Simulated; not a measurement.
Method: DFT PBE, scalar-relativistic, plane waves, PAW. Settings: cutoff 420 eV, Γ-centred meshes spaced at most about 0.3 Å⁻¹, and about 0.25 Å⁻¹ or finer for metals (2π included), Gaussian smearing. No spin polarisation.

All energies are static (0 K, no zero-point motion).

Two relaxed structures of LuH3:

1.

```cif
data_structure
_symmetry_space_group_name_H-M 'P-3c1'
_symmetry_Int_Tables_number 165
_cell_length_a 6.1266
_cell_length_b 6.1266
_cell_length_c 6.4074
_cell_angle_alpha 90.000
_cell_angle_beta 90.000
_cell_angle_gamma 120.000
_cell_volume 208.29
loop_
_atom_site_label
_atom_site_type_symbol
_atom_site_symmetry_multiplicity
_atom_site_Wyckoff_symbol
_atom_site_fract_x
_atom_site_fract_y
_atom_site_fract_z
_atom_site_occupancy
Lu1 Lu 6 f 0.66257 0.00000 0.25000 1
H1 H 12 g 0.32093 0.96797 0.40950 1
H2 H 2 a 0.00000 0.00000 0.25000 1
H3 H 4 d 0.66667 0.33333 0.31351 1
```

2.

```cif
data_structure
_symmetry_space_group_name_H-M 'Pm-3m'
_symmetry_Int_Tables_number 221
_cell_length_a 4.1226
_cell_length_b 4.1226
_cell_length_c 4.1226
_cell_angle_alpha 90.000
_cell_angle_beta 90.000
_cell_angle_gamma 90.000
_cell_volume 70.07
loop_
_atom_site_label
_atom_site_type_symbol
_atom_site_symmetry_multiplicity
_atom_site_Wyckoff_symbol
_atom_site_fract_x
_atom_site_fract_y
_atom_site_fract_z
_atom_site_occupancy
Lu1 Lu 1 a 0.00000 0.00000 0.00000 1
H1 H 3 d 0.50000 0.00000 0.00000 1
```

Question: Which is lower in energy, and by how much?

Answer: Cell 1 is lower, by 0.37 eV/atom. Cell 1 has space group P-3c1 (No. 165), 8.7 Å³/atom and a gap of 0.01 eV on its mesh; cell 2 has the ReO3 type, space group Pm-3m (No. 221), 17.5 Å³/atom and a gap of 2.69 eV. Counting H atoms around Lu (those within 1.25 times the shortest such distance or 1.15 times the sum of covalent radii), cell 1 has Lu 11 and cell 2 has Lu 6. The denser one is the lower, and pressure would at first widen the difference. In cell 1, Lu is surrounded by 9 H at 2.07–2.25 Å and 2 H at 2.44 Å; H on a site of symmetry 1 is surrounded by 1 H at 2.07 Å, 3 Lu at 2.18–2.25 Å, 6 H at 2.27–2.37 Å, 1 Lu at 2.44 Å and 1 H at 2.59 Å; H on a site of symmetry 32 is surrounded by 3 Lu at 2.07 Å and 6 H at 2.31 Å; 1 more site not described. In cell 2, Lu is surrounded by 6 H at 2.06 Å; H has 2 Lu at 2.06 Å. Origin: cell 1, reached from a Materials Project cell; cell 2, invented.

Kohn–Sham gaps at this level usually fall short of measured ones. With hydrogen, zero-point motion can shift such differences by 10 meV/atom or more. Cells relaxed within their symmetry can be saddle points.
